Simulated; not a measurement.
A plane-wave DFT run (scalar-relativistic PAW potentials unless the input names others): input and command.

```yaml
crystal:
  lattice:
    - [3.7303202249, 0.0, 0.0]
    - [-1.8651601125, 3.230552079, 0.0]
    - [0.0, 0.0, 5.3758783729]
  atoms:
    - { symbol: Co, position: [0.0, 0.0, 0.0] }
    - { symbol: Te, position: [0.6666666667, 0.3333333333, 0.7571263752] }
    - { symbol: Te, position: [0.3333333333, 0.6666666667, 0.2428736248] }
basis:
  ecutwfc: 420
kpoints:
  mp_grid: { grid: [15, 15, 8] }
hamiltonian:
  xc: pbesol
scf:
  occupations: { method: gaussian, width: 0.1 }
  convergence: { dr2_threshold: 1.0e-16 }
  max_iter: 75
output:
  forces: true
  eigenvalues: true
  stress: true
```

```bash
dft run input.yaml --threads 1 --pin off --max-ram 2560MiB --backend cpu --events-out ev --progress --plain --runs-dir out
```

Abridged log:
```
Pseudopotentials: kind: paw
Pseudopotential: Co, paw, valence charge 17, recommended cutoff 420 eV (normal)
Pseudopotential: Te, paw, valence charge 16, recommended cutoff 420 eV (normal)
Functional definition: PBEsol
Crystal: 3 atoms, lattice volume = 64.785 Å³
Basis set: ecut = 420 eV, 1253 PW (Γ), exchange–correlation on 50×50×72 points (8 copies of the dense FFT grid, shifted against one another)
Bands: 30, of which v1, the nominal top of the filled ones, is band 25 counted from 1 (24 counted from 0)
Symmetry: 12 space group operations
Space group: P-3m1 (ITA 164), of the structure as read, at distance tolerance 4.0e-5 Å
k-points: 192 of 1800
Initial density: superposition of atomic densities (neutral atoms: chi_scale 0, normalization atom), corrected by the library's trained network
Initial wavefunctions: pseudopotential atomic-orbital guess
Functional: x = pbesol(κ = 0.804, μ = 0.12345679), c = pbesol(β = 0.046)
SCF iter   1: F=—  HF=-18896.747890 eV  |F-HF|=—  |Δ(HF+E_count)|=         —  Δρ=7.56e-3  dr2=2.22e-2  ethr=1.77e-3  ⟨swp⟩=6.0  Hψ=24067  notcnv=0
SCF iter   2: F=—  HF=-18896.752528 eV  |F-HF|=—  |Δ(HF+E_count)|=   4.64e-3  Δρ=1.32e-2  dr2=7.27e-2  ethr=4.52e-5  ⟨swp⟩=2.0  Hψ=12813  notcnv=0  defer=213
SCF iter   3: F=—  HF=-18896.745453 eV  |F-HF|=—  |Δ(HF+E_count)|=   7.07e-3  Δρ=3.44e-3  dr2=5.06e-3  ethr=4.52e-5  ⟨swp⟩=2.0  Hψ=10929  notcnv=0  defer=213
SCF iter   4: F=—  HF=-18896.744914 eV  |F-HF|=—  |Δ(HF+E_count)|=   5.39e-4  Δρ=4.98e-4  dr2=1.10e-4  ethr=1.03e-5  ⟨swp⟩=2.1  Hψ=6251  notcnv=0  defer=213
SCF iter   5: F=—  HF=-18896.744904 eV  |F-HF|=—  |Δ(HF+E_count)|=   1.02e-5  Δρ=9.56e-5  dr2=4.69e-6  ethr=2.24e-7  ⟨swp⟩=2.8  Hψ=10261  notcnv=0  defer=213
SCF iter   6: F=—  HF=-18896.744865 eV  |F-HF|=—  |Δ(HF+E_count)|=   3.83e-5  Δρ=1.98e-5  dr2=3.56e-7  ethr=9.58e-9  ⟨swp⟩=2.0  Hψ=9368  notcnv=0  defer=209
SCF iter   7: F=—  HF=-18896.744865 eV  |F-HF|=—  |Δ(HF+E_count)|=   2.71e-8  Δρ=3.24e-6  dr2=5.82e-9  ethr=7.27e-10  ⟨swp⟩=2.1  Hψ=7195  notcnv=0  defer=208
SCF iter   8: F=—  HF=-18896.744865 eV  |F-HF|=—  |Δ(HF+E_count)|=  1.82e-11  Δρ=3.42e-6  dr2=5.58e-9  ethr=1.19e-11  ⟨swp⟩=2.1  Hψ=9926  notcnv=0  defer=208
SCF iter   9: F=—  HF=-18896.744865 eV  |F-HF|=—  |Δ(HF+E_count)|=  1.93e-10  Δρ=1.20e-6  dr2=7.03e-10  ethr=1.14e-11  ⟨swp⟩=1.0  Hψ=5534  notcnv=0  defer=207
SCF iter  10: F=—  HF=-18896.744865 eV  |F-HF|=—  |Δ(HF+E_count)|=  3.64e-11  Δρ=1.14e-7  dr2=6.28e-12  ethr=1.44e-12  ⟨swp⟩=1.2  Hψ=5587  notcnv=0  defer=207
SCF iter  11: F=—  HF=-18896.744865 eV  |F-HF|=—  |Δ(HF+E_count)|=  3.64e-12  Δρ=2.58e-8  dr2=2.80e-13  ethr=1.28e-14 (applied; sched 1.00e-12)  ⟨swp⟩=2.4  Hψ=7451  notcnv=0  defer=227
SCF iter  12: F=—  HF=-18896.744865 eV  |F-HF|=—  |Δ(HF+E_count)|=  1.09e-11  Δρ=3.76e-9  dr2=5.93e-15  ethr=5.72e-16 (applied; sched 1.00e-12)  ⟨swp⟩=1.8  Hψ=6106  notcnv=0  defer=227
SCF iter  13: F=—  HF=-18896.744865 eV  |F-HF|=—  |Δ(HF+E_count)|=  7.28e-12  Δρ=4.80e-10  dr2=1.44e-16  ethr=1.21e-17 (applied; sched 1.00e-12)  ⟨swp⟩=2.0  Hψ=7058  notcnv=0  defer=227
SCF iter  14: F=—  HF=-18896.744865 eV  |F-HF|=—  |Δ(HF+E_count)|=    0.00e0  Δρ=4.29e-10  dr2=1.03e-16  ethr=1.00e-12  ⟨swp⟩=6.4  Hψ=15233  notcnv=0
SCF iter  15: F=-18896.744865 eV  HF=-18896.744865 eV  |F-HF|=0.00e0  |Δ(HF+E_count)|=    0.00e0  Δρ=1.19e-10  dr2=5.84e-18  ethr=1.00e-12  ⟨swp⟩=1.7  Hψ=7147  notcnv=0
SCF 1 converged in 15 iterations: F = -18896.744865 eV  dr2 = 5.84e-18
SCF converged after 15 iterations
Free energy (F): -18896.744865 eV
Harris-Foulkes:  -18896.744865 eV  (|F-HF|=0.00e0)
Internal energy: -18896.738518 eV  (E = F + TS)
E sigma→0 (E₀):  -18896.741692 eV
Entropy (-TS):   -0.006347 eV (-2.116 meV/atom)
Fermi energy:    12.889069 eV
--- Forces (eV/Å), atoms counted from 1 ---
  atom   1  Co     0.00000000     0.00000000     0.00000000
  atom   2  Te     0.00000000     0.00000000     0.00000075
  atom   3  Te     0.00000000     0.00000000    -0.00000075
--- Stress (GPa, compression-positive) ---
       -0.001140       0.000000       0.000000
        0.000000      -0.001140       0.000000
        0.000000       0.000000      -0.000808
  P = ⅓ Tr σ = -0.0010 GPa (-0.010 kbar)
```

One setting here is needlessly strict: a threshold far tighter than needed (scf.convergence.dr2_threshold: not typed → 1e-16). It leaves the result as it was and can only cost iterations: the run converged in 15 SCF iterations with an energy at zero smearing within 0.01 meV/atom of the reference's, pressure 0.00 GPa, largest force 0.000 eV/Å, no gap on the mesh. A reference run on usual settings, whose relaxation ended at this geometry, converged, and the end of its own relaxation has pressure 0.00 GPa, largest force 0.000 eV/Å, no gap on the mesh.

The run took 12 s on 1 thread of AMD EPYC 9R45 96-Core Processor (Zen 5) (shared host), peak memory 0.57 GiB.